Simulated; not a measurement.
**What moves the field gradients of Ba₆Lu₂W₃O₁₈?**

Cell of run 1: a COD entry, atoms as given.

```cif
data_Ba6Lu2W3O18
_symmetry_space_group_name_H-M 'R-3m:H'
_symmetry_Int_Tables_number 166
_cell_length_a 5.8490
_cell_length_b 5.8490
_cell_length_c 42.5650
_cell_angle_alpha 90.000
_cell_angle_beta 90.000
_cell_angle_gamma 120.000
loop_
_atom_site_label
_atom_site_type_symbol
_atom_site_symmetry_multiplicity
_atom_site_Wyckoff_symbol
_atom_site_fract_x
_atom_site_fract_y
_atom_site_fract_z
Ba1 Ba 6 c 0.0000 0.0000 0.1840
Ba3 Ba 6 c 0.0000 0.0000 0.3630
Ba5 Ba 6 c 0.0000 0.0000 0.0850
Lu Lu 6 c 0.0000 0.0000 0.2770
W9 W 3 a 0.0000 0.0000 0.0000
W10 W 6 c 0.0000 0.0000 0.4530
O12 O 18 h 0.8337 0.1663 0.4723
O18 O 18 h 0.1670 0.8330 0.6940
O24 O 18 h 0.8337 0.1663 0.5833
```

One atom of each set is listed; the run and its k-mesh use a cell of 29 atoms with edges of 14.58, 14.58, 14.58 Å.

Relaxed positions (PBE, cell held):

Ba1 (0.0000, 0.0000, 0.1876)
Ba3 (0.0000, 0.0000, 0.3638)
Ba5 (0.0000, 0.0000, 0.0880)
Lu (0.0000, 0.0000, 0.2752)
W9 (0.0000, 0.0000, 0.0000)
W10 (0.0000, 0.0000, 0.4490)
O12 (0.8405, 0.1595, 0.4701)
O18 (0.1767, 0.8233, 0.6926)
O24 (0.8450, 0.1550, 0.5818)

All runs are DFT with the program (plane waves and PAW, scalar-relativistic unless spin–orbit coupling is named, Γ-centred meshes, Fermi–Dirac smearing where given) in this cell.

Run 1: PBE, atoms as given; 420 eV, 4×4×4 k-points, smearing 0.02 eV.
Run 2: PBE, atoms relaxed; 420 eV, 4×4×4 k-points, smearing 0.02 eV.
Run 3: r2SCAN, at the relaxed atoms; 500 eV, 4×4×4 k-points, smearing 0.02 eV.

```tsv
run	Ba1 V_zz (η)	Ba5 V_zz (η)	Lu V_zz (η)	W10 V_zz (η)
1	-7.93 (0.00)	5.29 (0.00)	-0.27 (0.00)	17.98 (0.00)
2	0.052 (0.00)	-0.18 (0.00)	2.68 (0.00)	10.83 (0.00)
3	?	?	?	?
```

V_zz in 10²¹ V/m²; 4 of the 9 sets of like atoms are followed.

Task: Estimate the row of run 3.

Result: Ba1: 0.21 (0.00); Ba5: -0.078 (0.00); Lu: 2.61 (0.00); W10: 10.78 (0.00). It lies nearest to run 2, from whose tensors on these sites it differs by 0.16 at most (largest principal value of the difference, on Ba1). Taken one at a time, the positions of the atoms (as given or relaxed) move the tensors on these sites by up to 7.98 (largest principal value of the change, on Ba1), the functional (r2SCAN with its higher cutoff) by 0.16 (Ba1).

Without spin–orbit coupling the gradients at and beside Lu and W can be off by some per cent, at some sites by more. The database positions were far from equilibrium, so the relaxed structure may not be the compound's real one. In runs 1, 3 the atoms aren't at the calculated equilibrium (largest force 4.6, 0.50 eV/Å). Run 1: The database positions are far from the calculated equilibrium, so these values describe the entry as written and may be far from the real compound's.

Run times: 3 timed runs behind this (inputs of 29 atoms) took 1.7 to 13 min of wall time each, on one thread of Arm Neoverse V2. Launch command: `dft run input.yaml --threads 1 --pin off --max-ram 3072MiB --backend cpu --events-out ev --progress --plain --runs-dir out`. The hosts were shared, and the program was a development build.
